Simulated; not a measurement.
## Debugging a calculation of Te₂Mo

The input below was meant for crystalline Te₂Mo, with r2SCAN, plane waves and PAW.

```yaml
crystal:
  lattice:
    - [6.3616090156, 0.0, 0.0]
    - [0.0, 3.48040306, 0.0]
    - [-0.0857412231, 0.0, 36.1758904685]
  atoms:
    - { symbol: Te, position: [0.07915213, 0.75, 0.44347268] }
    - { symbol: Te, position: [0.92084787, 0.25, 0.55652732] }
    - { symbol: Te, position: [0.5707489, 0.25, 0.45929642] }
    - { symbol: Te, position: [0.4292511, 0.75, 0.54070358] }
    - { symbol: Mo, position: [0.81865244, 0.75, 0.50253463] }
    - { symbol: Mo, position: [0.18134756, 0.25, 0.49746537] }
basis:
  ecutwfc: 130
kpoints:
  mp_grid: { grid: [6, 10, 1] }
hamiltonian:
  xc: r2scan
scf:
  occupations: { method: gaussian, width: 0.1 }
  max_iter: 61
output:
  forces: true
  stress: true
  eigenvalues: true
```

Command:

```bash
dft run input.yaml --threads 1 --pin off --max-ram 2560MiB --backend cpu --events-out ev --progress --plain --runs-dir out
```

Output, shortened (HF is the Harris–Foulkes energy, dr2 the density residual in eV):

```text
Warning: basis.ecutwfc = 130 eV is below the records' recommended 500 eV, and the density's cutoff is lower with it unless basis.ecutrho_ratio is high enough to keep the records' density cutoff: compare with a run at a higher cutoff
Pseudopotential: Te, paw, valence charge 16, recommended cutoff 500 eV (meta_gga)
Pseudopotential: Mo, paw, valence charge 14, recommended cutoff 500 eV (meta_gga)
Crystal: 6 atoms, lattice volume = 800.969 Å³
Basis set: ecut = 130 eV, 2699 PW (Γ), exchange–correlation on 96×60×540 points (64 copies of the dense FFT grid, shifted against one another)
Bands: 56, of which v1, the nominal top of the filled ones, is band 46 counted from 1 (45 counted from 0)
Symmetry: 4 space group operations
Space group: P21/m (ITA 11), of the structure as read, at distance tolerance 9.3e-5 Å
k-points: 24 of 60
PAW frozen core: Te, regenerated for the run's functional (the file was generated under x = pbe(κ = 0.804, μ = 0.2195), c = pbe(β = 0.0667))
PAW frozen core: Mo, regenerated for the run's functional (the file was generated under x = pbe(κ = 0.804, μ = 0.2195), c = pbe(β = 0.0667))
Initial density: superposition of atomic densities, corrected by the library's trained network
SCF iter   1: HF=-37511.149312 eV  Δρ=1.57e-1  dr2=1.44e2  dr2_τ=1.28e1
SCF iter   2: HF=-37434.854431 eV  Δρ=5.83e-2  dr2=4.16e1  dr2_τ=2.53e0
SCF iter   3: HF=-37413.088872 eV  Δρ=8.51e-3  dr2=1.12e0  dr2_τ=7.05e-2
SCF iter   4: HF=-37413.316936 eV  Δρ=1.01e-2  dr2=3.47e0  dr2_τ=1.04e-1  recentre
   ...
SCF iter   8: HF=-37412.888827 eV  Δρ=1.51e-5  dr2=1.46e-6  dr2_τ=6.92e-8
SCF iter   9: HF=-37412.888828 eV  Δρ=3.70e-6  dr2=3.48e-7  dr2_τ=6.98e-9
SCF iter  10: F=-37412.888827 eV  HF=-37412.888827 eV  Δρ=1.42e-6  dr2=1.58e-8  dr2_τ=4.66e-10
SCF 1 converged in 10 iterations: F = -37412.888827 eV  dr2 = 1.58e-8
SCF converged after 10 iterations
Free energy (F): -37412.888827 eV
E sigma→0 (E₀):  -37412.886310 eV
Entropy (-TS):   -0.005034 eV (-0.839 meV/atom)
Fermi energy:    -4.978873 eV
--- Forces (eV/Å), atoms counted from 1 ---
  atom   1  Te     1.82058558     0.00000000    -1.80865652
  atom   2  Te    -1.82058558     0.00000000     1.80865652
  atom   3  Te    -1.91098638     0.00000000     0.63532184
  atom   4  Te     1.91098638     0.00000000    -0.63532184
  atom   5  Mo     3.50189936     0.00000000    -0.68575301
  atom   6  Mo    -3.50189936     0.00000000     0.68575301
--- Stress (GPa, compression-positive) ---
       -4.109163       0.000000      -0.240010
        0.000000      -1.446897       0.000000
       -0.240010       0.000000       0.677195
  P = ⅓ Tr σ = -1.6263 GPa (-16.263 kbar)
```

Task: What is the cause?
A. A total moment locked at a wrong value
B. A Hubbard U on a shell that the atom lacks
C. One k-point for a metal
D. A smearing wider than the gap allows
E. A cutoff far under the potentials' need

Result: E. The plane waves can't represent the pseudo-wavefunctions. The cure is the recommended cutoff.

Mended input, as a difference (which also takes the iteration limit of the reference run):

```diff
 basis:
-  ecutwfc: 130
+  ecutwfc: 500
 scf:
-  max_iter: 61
```

The mended run converges, with a pressure of -0.01 GPa, a largest force of 0.084 eV/Å, no gap. The faulty run's energy lay 83.87 eV per atom higher.

The mended run took 2.7 min on 1 thread of Intel(R) Xeon(R) Platinum 8488C (Sapphire Rapids), on a shared host, peak memory 2.2 GiB.